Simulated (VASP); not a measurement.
GeSe: band structure with BLYP

The system is GeSe.

```
Se Ge
1.0
    10.79000    0.00000    0.00000
     0.00000    3.82000    0.00000
     0.00000    0.00000    4.38000
Se Ge
4 4
Direct
  0.14800 0.25000 0.50300
  0.64800 0.25000 0.99700
  0.35200 0.75000 0.00300
  0.85200 0.75000 0.49700
  0.87900 0.25000 0.10600
  0.37900 0.25000 0.39400
  0.62100 0.75000 0.60600
  0.12100 0.75000 0.89400
```

```json
{
  "Program": "VASP 6.6.1",
  "Task": "band structure",
  "Functional": "BLYP",
  "Potentials or basis": "VASP PAW PBE potentials, release 64 (Se, Ge_d)",
  "Cutoff": "520 eV",
  "k mesh": "3 × 7 × 6",
  "Occupations": "fermi-dirac, width 0.05 eV",
  "Spin": "no spin polarisation",
  "Further INCAR settings": "ALGO = Fast; EDIFF = 1e-06"
}
```

```yaml
Pressure: 8.3 GPa
Largest_force: 0.335 eV/Å
Band_gap_on_the_k_mesh: 0.73 eV, indirect (least direct gap 0.82 eV)
Band_gap_along_the_path: 0.73 eV, indirect (least direct gap 0.82 eV)
```

Forces on the atoms (eV/Å):
```
Se  -0.327  0.000 -0.073
Se  -0.327  0.000  0.073
Se   0.327  0.000 -0.073
Se   0.327  0.000  0.073
Ge   0.277  0.000 -0.058
Ge   0.277  0.000  0.058
Ge  -0.277  0.000 -0.058
Ge  -0.277  0.000  0.058
```

Stress tensor (GPa, compression positive):
```
8.97 0.00 0.00
0.00 8.26 0.00
0.00 0.00 7.55
```

Levels at the corners of the path, in eV from the valence-band top:
```
point  band 38  band 39  band 40  band 41  band 42  band 43
    Γ    -1.09    -0.79    -0.09     0.73     2.82     2.83
    X    -1.46    -1.19    -1.19     1.30     1.30     1.30
    X    -1.46    -1.19    -1.19     1.30     1.30     1.30
    S    -2.21    -1.50    -1.50     3.02     3.02     3.32
    S    -2.21    -1.50    -1.50     3.02     3.02     3.32
    Y    -0.95    -0.37    -0.37     1.42     1.42     2.14
    Y    -0.95    -0.37    -0.37     1.42     1.42     2.14
    Γ    -1.09    -0.79    -0.09     0.73     2.82     2.83
    Γ    -1.09    -0.79    -0.09     0.73     2.82     2.83
    Z    -1.60    -0.39    -0.39     2.48     2.48     2.64
    Z    -1.60    -0.39    -0.39     2.48     2.48     2.64
    U    -1.57    -1.57    -1.57     1.59     1.59     1.59
    U    -1.57    -1.57    -1.57     1.59     1.59     1.59
    R    -1.47    -1.47    -1.47     2.69     2.69     2.69
    R    -1.47    -1.47    -1.47     2.69     2.69     2.69
    T    -0.60    -0.48    -0.48     1.46     1.46     2.14
    T    -0.60    -0.48    -0.48     1.46     1.46     2.14
    Z    -1.60    -0.39    -0.39     2.48     2.48     2.64
    Y    -0.95    -0.37    -0.37     1.42     1.42     2.14
    T    -0.60    -0.48    -0.48     1.46     1.46     2.14
    U    -1.57    -1.57    -1.57     1.59     1.59     1.59
    X    -1.46    -1.19    -1.19     1.30     1.30     1.30
    S    -2.21    -1.50    -1.50     3.02     3.02     3.32
    R    -1.47    -1.47    -1.47     2.69     2.69     2.69
```

Wall time 13 min on 1 thread of Intel(R) Xeon(R) 6975P-C (Granite Rapids), with other jobs on the host, peak memory 0.5 GiB.

Caveat: the PAW data sets were made with another functional, which shifts forces and pressure a little.
